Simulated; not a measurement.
LiPd:

```
Pd Li
1.0
     2.76730    0.00000    0.00000
    -1.38365    2.39655    0.00000
     0.00000    0.00000    4.13060
Pd Li
1 1
Direct
  0.33333 0.66667 0.50000
  0.00000 0.00000 0.00000
```

```yaml
Program: an electronic-structure code
Task: single point
Functional: PBE
Potentials_or_basis: built-in PAW
Cutoff: "420 eV (not typed: the program's choice for these potentials)"
k_mesh: 11 × 11 × 7
Occupations: fermi-dirac, width 0.05 eV
Spin: no spin polarisation
```

On this cell: pressure 2.6 GPa; largest force under 0.003 eV/Å; band gap on the k mesh none (metal or under the smearing width).

The same run follows on a disturbed copy (atoms moved at random, drawn with an rms of 0.05 Å):

```xyz
2
Lattice="2.7673 0.0000 0.0000 -1.3837 2.3966 0.0000 0.0000 0.0000 4.1306" Properties=species:S:1:pos:R:3 pbc="T T T"
Pd   -0.0531    1.5993    2.0246
Li    0.0190   -0.0150    0.0491
```

What changes?

The energy (extrapolated to zero smearing) moves by +9.5 meV/atom; pressure 2.9 GPa; largest force 0.375 eV/Å; band gap on the k mesh none (metal or under the smearing width).

Forces on the atoms (eV/Å):
```
Pd   0.072 -0.022  0.367
Li  -0.072  0.022 -0.367
```

Stress tensor (GPa, compression positive):
```
 3.40 -0.67  0.19
-0.67  3.12 -0.06
 0.19 -0.06  2.24
```

Time and hardware: of two timed runs behind this (PBE single point; inputs of 2 atoms), the shorter took 1.3 s of wall time and the longer 7.2 s, on 2 threads of Arm Neoverse V1. Launch command: `dft run input.yaml --threads 2 --pin off --max-ram 5120MiB --backend cpu --events-out ev --progress --plain --runs-dir out`. The hosts were shared, so the times are rough. The program was a development build.
